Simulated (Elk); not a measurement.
Band structure of K

```
K
1.0
     2.43796   -4.04761    0.00000
     2.43796    4.04761    0.00000
     0.00000    0.00000    7.81180
K
2
Direct
  0.82061 0.17939 0.25000
  0.17939 0.82061 0.75000
```

Atoms are numbered in the order listed.

The cell is the one relaxed in the Materials Project (mp-972981), not relaxed further here; entries there can be hypothetical.

Level of theory: Elk 11.2.3 with local patches, DFT, PBE, all-electron APW+lo, Dirac cores, scalar-relativistic bands.

Sampling and basis: a Γ-centred 7×7×4 k mesh, Fermi–Dirac smearing of 0.0272 eV, R·Kmax = 8 on the mean sphere radius, lmax = 10, no spin polarisation; local orbitals for empty d or f shells were added to the species files; no run of a second program bears this one out, and levels, gaps and moments can depend on Elk's basis and start.

Points in fractions of the reciprocal vectors of this cell: Γ (0, 0, 0), Y (-0.5, 0.5, 0), C0 (-0.341, 0.659, 0), Σ0 (0.341, 0.341, 0), Z (0, 0, 0.5), A0 (0.341, 0.341, 0.5), E0 (-0.341, 0.659, 0.5), T (-0.5, 0.5, 0.5). The path runs Γ–Y–C0–Σ0–Γ–Z–A0–E0–T. Energies are in eV from the Fermi level; (×n) counts levels within 4 meV of each other, which need not be degenerate by symmetry.

(1) List the levels at Σ0 between -14 and 6.5 eV.

(2) List the levels at A0 between -14 and 6.5 eV.

(3) List the levels at E0 between -14 and 6.5 eV.

(4) What is the band gap?

Results:

(1) 0.81, 0.86, 0.87, 2.08, 2.53, 2.71, 2.99, 3.94, 3.97, 5.71, 5.75, 5.80, 6.07.

(2) 1.22 (×2), 1.31 (×2), 1.64 (×2), 4.36 (×2), 5.00 (×2), 5.75 (×2), 6.20 (×2).

(3) 1.22 (×2), 1.31 (×2), 1.64 (×2), 4.36 (×2), 5.00 (×2), 5.75 (×2), 6.20 (×2).

(4) none: bands cross the Fermi level, a metal.

Run time: the Elk run behind this (2 atoms in its input) took 4.5 min on one thread of AMD EPYC 7R43 (Zen 3). The command was `OMP_NUM_THREADS=1 elk`. The host was shared with other jobs, which can slow a run.
